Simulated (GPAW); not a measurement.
Write an ASE script for GPAW 26.7.0 that does the following.

```
Task                : dielectric tensor
Functional          : AM05
Potentials or basis : PAW data sets generated in the run's folder for this functional
Cutoff              : 400 eV
Basis               : pw
k mesh              : 7 × 7 × 7
Occupations         : fermi-dirac, width 0.001 eV
Spin                : no spin polarisation
Response ecut       : 80 eV
Maxiter             : 150
Response k mesh     : 20 × 20 × 20
Response bands      : 30
Kernels             : ["RPA"]
Coarser k mesh      : 20 × 20 × 20
```

The system is SnS.

```xyz
2
Lattice="0.0000 2.9000 2.9000 2.9000 0.0000 2.9000 2.9000 2.9000 0.0000" Properties=species:S:1:pos:R:3 pbc="T T T"
Sn    2.9000    2.9000    2.9000
S     0.0000    0.0000    0.0000
```

Measurements of this composition are mostly on another form, of space group No. 62.

The input as run:

run.py

```python
import numpy as np
from ase import Atoms
from ase.dft.bandgap import bandgap
from ase.io import write
from gpaw import GPAW, PW, setup_paths
from gpaw.response.df import DielectricFunction

setup_paths.insert(0, '.')

atoms = Atoms(['Sn', 'S'],
              cell=[[0.0, 2.9, 2.9],
                    [2.9, 0.0, 2.9],
                    [2.9, 2.9, 0.0]],
              scaled_positions=[[0.5, 0.5, 0.5],
                                [0.0, 0.0, 0.0]],
              pbc=True)

calc = GPAW(mode=PW(400),
            xc='AM05',
            kpts={'size': (7, 7, 7), 'gamma': True},
            occupations={'name': 'fermi-dirac', 'width': 0.001},
            nbands=19,
            convergence={'density': 1e-06},
            maxiter=150,
            txt='gpaw.txt')
atoms.calc = calc
energy = atoms.get_potential_energy()
calc.write('gs.gpw')
write('result.traj', atoms)
print(f'Energy: {energy:.6f} eV')
print('Fermi level:', round(calc.get_fermi_level(), 4), 'eV')
print(f'Gap: {bandgap(calc)[0]:.4f} eV, direct: {bandgap(calc, direct=True)[0]:.4f} eV')

for size in [(20, 20, 20)]:
    name = 'x'.join(str(n) for n in size)
    dense = calc.fixed_density(kpts={'size': size, 'gamma': True},
                               nbands=36, convergence={'bands': 30, 'eigenstates': 1e-7},
                               update_fermi_level=True, txt=f'dense-{name}.txt')
    dense.write(f'{name}.gpw', mode='all')
    df = DielectricFunction(f'{name}.gpw', frequencies=np.array([0.0]), hilbert=False, eta=0.001,
                            ecut=80, nbands=30, intraband=False, txt=f'df-{name}.txt')
    for xc in ['RPA']:
        for direction in ['x', 'y', 'z', [0, 1, 1], [1, 0, 1], [1, 1, 0]]:
            e0, e = df.get_macroscopic_dielectric_constant(xc=xc, direction=direction)
            print(f'{name} {xc} {direction}: {e0:.4f} without, {e:.4f} with local fields')
```

Potentials or basis: PAW data sets generated in the run's folder for this functional, pw.

The run is started by

```console
$ gpaw-setup -f AM05 S Sn
$ OMP_NUM_THREADS=1 python run.py
```

It took 120 s on 1 thread of Intel(R) Xeon(R) CPU @ 2.60GHz (Ice Lake), on a shared host, peak memory 0.46 GiB.
